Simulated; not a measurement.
SiO2: ¹⁷O nuclear quadrupole resonance

Cell: a refined structure from the COD, its atoms then relaxed with PBE in this cell.

Space group P3_221 (No. 154); a = 4.9164, c = 5.4084 Å, γ = 120.00°.

```csv
site,Wyckoff,site symmetry,x,y,z
Si,3a,.2.,0.4659,0.0000,0.6667
O,6c,1,0.4102,0.2742,0.7794
```

One atom of each set is listed.

Computed with an electronic-structure code: DFT, PBE, plane waves and PAW (field gradients read without the response of the frozen cores, which leaves them typically 4 to 6 % off), scalar-relativistic, 420 eV cutoff, Γ-centred 5×5×4 k-points, Fermi–Dirac smearing 0.02 eV.

¹⁷O: I = 5/2, Q = -25.58 mb (year-2017 value). Static lattice, zero field.

Problem. The simulated lines lie at 0.954, 1.77 MHz. What are |C_Q|, η and |V_zz| at O?

Solution. For I = 5/2 and η = 0 the lines are 3|C_Q|/20 and twice that; η pulls their ratio below 2. Here |C_Q| = 5.97 MHz, η = 0.25 and |V_zz| = 9.65 × 10²¹ V/m². The calculation gives V_zz positive; the lines don't show the sign. The site has 2 Si at 1.62–1.63 Å, angle 141°.

At O V_zz runs parallel to the line that joins its two neighbours (within 1°).

The relaxation (6 steps) took 12 s of wall time (12 s of CPU time) and 0.4 GiB at its peak, on 1 thread of Intel Xeon 6975P-C (Granite Rapids) (x86_64; 16 cores open to the job, memory cap 3.0 GiB, no GPU), a shared host with a load of 0.1 a core.
